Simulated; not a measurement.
Runs of the program on TiS2. The structure is trigonal, space group P-3m1 (No. 164). Conventional cell: a = 3.412 Å, b = 3.412 Å, c = 5.695 Å, α = 90.00°, β = 90.00°, γ = 120.00°. Around Ti (site symmetry -3m) lie 6 S at 2.43 Å. Around S (site symmetry 3m) lie 3 Ti at 2.43 Å.

```csv
task,level,cutoff (eV),points for each segment of the path,gap on the mesh (eV),pressure (GPa),largest force (eV/Å)
single point,r2SCAN50,500,-,3.04,-2.5,0.82
single point,r2SCANh,500,-,(b),-0.4,0.46
single point,HF,420,-,6.93,6.7,0.73
band structure,HSE06,420,4,0.65,-1.0,0.53
band structure,HSE03,420,4,0.49,-0.8,0.50
band structure,HSEsol,420,4,(a),-3.7,0.63
single point,r2SCAN0,500,-,1.51,-1.3,0.61
```

Alike in all rows: potentials or basis built-in PAW; no spin polarisation; cell as given; k mesh 5 × 5 × 3; smearing fermi-dirac 0.05 eV; the mesh is coarse, so values aren't converged.

**Question.** Fill in the values left out.

**Answer.** (a) 0.58; (b) 0.66.

Caveats: all runs use coarse meshes; the PAW data sets come from PBE, with cores solved anew for the run's functional, which leaves a small shift of forces and pressure; the thresholds are loose for stress; odd divisions of the mesh miss points on the zone boundary, where band edges often lie, so the gap on the mesh can be too wide (some runs); the k mesh misses the band edges, so the gap on the mesh is wider than the one along the path (some runs).

Timing: 7 timed runs behind this (inputs of 3 atoms) took 9.4 s to 2.6 min of wall time each (median 16 s), on 2 threads of various AMD EPYC, Arm Neoverse and Intel Xeon processors, plus one NVIDIA H100 GPU for 4 of the runs. Among them: r2SCAN50 single point, 9.4 s on one NVIDIA H100 GPU, with 2 threads; HSEsol band structure, 2.6 min on 2 threads. This isn't a like-for-like benchmark. The hosts were shared, so the times are rough. The program was a development build.
